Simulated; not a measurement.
## K2ZrF6: ⁴¹K NMR of the central transition

Cell: a refined structure from the COD whose atoms were relaxed with PBE, the cell held.

```cif
data_K2ZrF6
_symmetry_space_group_name_H-M 'C2/c'
_symmetry_Int_Tables_number 15
_cell_length_a 6.5665
_cell_length_b 11.4444
_cell_length_c 6.9420
_cell_angle_alpha 90.000
_cell_angle_beta 90.567
_cell_angle_gamma 90.000
loop_
_atom_site_label
_atom_site_type_symbol
_atom_site_symmetry_multiplicity
_atom_site_Wyckoff_symbol
_atom_site_fract_x
_atom_site_fract_y
_atom_site_fract_z
K K 8 f 0.5191 0.8430 0.5021
Zr Zr 4 e 0.5000 0.5486 0.7500
F7 F 8 f 0.2916 0.9866 0.7184
F11 F 8 f 0.6919 0.6949 0.7754
F15 F 8 f 0.4662 0.6001 0.0461
```

One atom of each set is listed; the run and its k-mesh use a cell of 18 atoms with edges of 6.60, 6.60, 6.94 Å.

Method: Kohn–Sham DFT, PBE, plane waves and PAW, scalar-relativistic, 420 eV cutoff, Γ-centred 4×4×4 k-points, Fermi–Dirac smearing 0.02 eV.

⁴¹K has I = 3/2 and Q = 73.40 mb (Pyykkö 2018); at 18.8 T its Larmor frequency is ν₀ = 20.5 MHz. Only the quadrupole interaction is simulated: positions count from each site's isotropic chemical shift, and shift anisotropy, dipolar and J coupling are left out.

Question: What does the ⁴¹K spectrum (static powder) show for each site?

Answer: 

```csv
site,first shell,C_Q (MHz),η,P_Q (MHz),δ_QIS (ppm),breadth (kHz)
K,10 F at 2.69–3.14 Å; also 2 K at 3.45–3.51 Å,-1.93,0.08,1.94,-223,25.5
```

δ_QIS = −(ν_Q²/30ν₀²)[I(I+1) − 3/4](1 + η²/3) × 10⁶ ppm with ν_Q = 3|C_Q|/[2I(2I−1)]; it falls as 1/B₀² in ppm, and the breadth as 1/B₀ in kHz.

The relaxation (5 steps) took 70 s of wall time (70 s of CPU time) and 0.86 GiB at its peak, on 1 thread of Intel Xeon 6975P-C (Granite Rapids) (x86_64; 2 cores open to the job, memory cap 3.0 GiB, no GPU), a shared host with a load of 0.5 a core.
